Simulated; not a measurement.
TiPd:

```
Pd Ti
1.0
     2.81471    0.00000    0.00000
     0.00000    2.81471    0.00000
     0.00000    0.00000    3.86576
Pd Ti
1 1
Cartesian
  1.4074 1.4074 1.9329
  0.0000 0.0000 0.0000
```

The cell comes from a database or a generator and needn't be the stable form of this composition.

| Quantity | Value |
| --- | --- |
| Program | unnamed code |
| Task | relaxation of cell and atoms |
| Functional | BLYP |
| Potentials or basis | built-in PAW |
| Cutoff | 420 eV (not typed: the program's choice for these potentials) |
| k mesh | 9 × 9 × 7 |
| Occupations | fermi-dirac, width 0.05 eV |
| Spin | no spin polarisation |

At the start: volume 15.31 Å³/atom.

Problem. Where does the relaxation end?

Solution. It ends after 6 steps and the volume is 16.31 Å³/atom (+6.5 %); space group P4/mmm (No. 123, to 0.05 Å).

The path:
```
step  energy change (eV)  largest force (eV/Å)  volume (Å³)
   1              0.0000                0.0000        30.63
   2             -0.0312                0.0000        34.07
   3             -0.0580                0.0000        32.76
   4             -0.0584                0.0000        32.62
   5             -0.0584                0.0000        32.61
   6             -0.0591                0.0000        32.61
```

Final structure:
```
Pd Ti
1.0
     2.89348    0.00000    0.00000
     0.00000    2.89348    0.00000
     0.00000    0.00000    3.89528
Pd Ti
1 1
Direct
  0.50000 0.50000 0.50000
  0.00000 0.00000 0.00000
```

Caveat: the plane-wave basis is chosen anew once the cell has moved, so the energies of steps on either side of that aren't comparable; the PAW data sets come from PBE, with cores solved anew for the run's functional, which leaves a small shift of forces and pressure.

The BLYP cell relaxation behind this (2 atoms in its input) took 7.1 s of wall time on 2 threads of Arm Neoverse V1, with a peak memory of 0.34 GiB. The command was `dft run input.yaml --threads 2 --pin off --max-ram 5632MiB --backend cpu --events-out ev --progress --plain --runs-dir out`. The host was shared, and the program was a development build.
